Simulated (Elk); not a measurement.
# LiBr under changes of volume

One of the cells (21.228 Å³/atom); the others are scaled copies at fixed shape and fractional positions:

```
Br Li
1.0
     0.00000    2.76887    2.76887
     2.76887    0.00000    2.76887
     2.76887    2.76887    0.00000
Br Li
1 1
Cartesian
  2.7689 2.7689 2.7689
  0.0000 0.0000 0.0000
```

- Program: Elk 11.2.3 (patched build)
- Functional: PBE
- Potentials or basis: APW+lo converged
- rgkmax: 10
- k mesh: 8 × 8 × 8
- Occupations: fermi-dirac, width 0.05 eV
- Spin: no spin polarisation

```tsv
volume (Å³/atom)	energy over the lowest point (meV/atom)	gap on the mesh (eV)
19.563	7.62	5.22
19.979	3.33	5.12
20.395	0.75	5.03
21.228	0.00	4.86
21.644	1.54	4.78
22.060	?	?
```

What does the run at 22.060 Å³/atom give?

Energy over the lowest point 4.19 meV/atom; gap on the mesh 4.70 eV.

Worked out: A Birch-Murnaghan fit of order 3 (a polynomial in V^(-2/3)) to the other rows has its minimum at 20.92 Å³/atom with B0 = V·E''(V) = 26 GPa and B' = 4.5. It gives 4.18 meV/atom at 22.060 Å³/atom, against the run's 4.19. A straight line through the other rows of the gap, of slope -4.33 eV per unit of ln V (its deformation potential), extrapolates to 4.69 eV, against the run's 4.70.

Energies are extrapolated to zero smearing.

Spin-orbit coupling on Br is left out.

Time and hardware: 6 timed runs behind this (PBE equation of state; inputs of 2 atoms) took 27 to 32 s of wall time each (median 30 s), on 4 threads of Arm Neoverse V1. Launch command: `OMP_NUM_THREADS=4 elk`. The hosts were shared, so the times are rough.
